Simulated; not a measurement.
# Sb, one cell by several methods

```
Sb
1.0
     3.40953    0.00000    0.00000
    -1.70477    2.95274    0.00000
     0.00000    0.00000    5.55985
Sb
2
Direct
  0.33333 0.66667 0.25000
  0.66667 0.33333 0.75000
```

Atoms are numbered in the order listed.

The cell is the one relaxed in the Materials Project (mp-80), not relaxed further here; entries there can be hypothetical. The listed cell was then made from it by scaling, straining or moving an atom.

Spin–orbit coupling is left out, though it moves levels of the heavy atoms by tenths of an eV or more.

All numbers are computed: DFT, r2SCAN, PAW with the program's default frozen-core files, scalar-relativistic; DFT, r2SCAN, all-electron PAW with datasets made for the crystal, scalar-relativistic; DFT, r2SCAN, all-electron LAPW, scalar-relativistic.

For PAW: a Γ-centred 13×13×7 k mesh, Fermi–Dirac smearing of 0.05 eV, cutoff 500 eV, no spin polarisation; the PAW files were made with PBE, and the program remakes their frozen cores for this functional. The crystal-made all-electron datasets (AE datasets) take a cutoff of 240 eV at this cell. LAPW targets a basis error of 0.25 meV/atom. The runs share mesh, smearing and spin set-up. Plane-wave (PAW) pressures include the program's estimate of the Pulay term.

Stress and pressure are positive in compression.

The change that made this cell: volume scaled by 1.05.

Spin–orbit coupling is left out, which moves gradients at and beside heavy atoms by some per cent and at worst by a factor of two.

In a metal, gradients converge slowly with the k mesh: the values move by tens of per cent from one mesh to another, at times in sign, so only the comparison on one mesh counts.

```
                             quantity    PAW  AE datasets   LAPW
                       pressure (GPa)  -1.88        -1.87  -1.87
                      stress xx (GPa)  -1.36        -1.35  -1.35
                      stress zz (GPa)  -2.93        -2.92  -2.92
field gradient Vzz at Sb1 (10²¹ V/m²)      ?            ?      –
```

Problem. Give the missing entry: row "field gradient Vzz at Sb1 (10²¹ V/m²)", column "PAW".

Solution. 3.04.

Problem. Give the missing entry: row "field gradient Vzz at Sb1 (10²¹ V/m²)", column "AE datasets".

Solution. 3.13.

Cost: 3 timed runs behind this (inputs of 2 atoms) took 7.2 to 18 s of wall time each, on one thread of Intel Xeon Platinum 8488C (Sapphire Rapids). Launch command: `dft run input.yaml --threads 1 --pin off --max-ram 2048MiB --backend cpu --events-out ev --progress --plain --runs-dir out`. The hosts were shared with other jobs. The program was a development build.
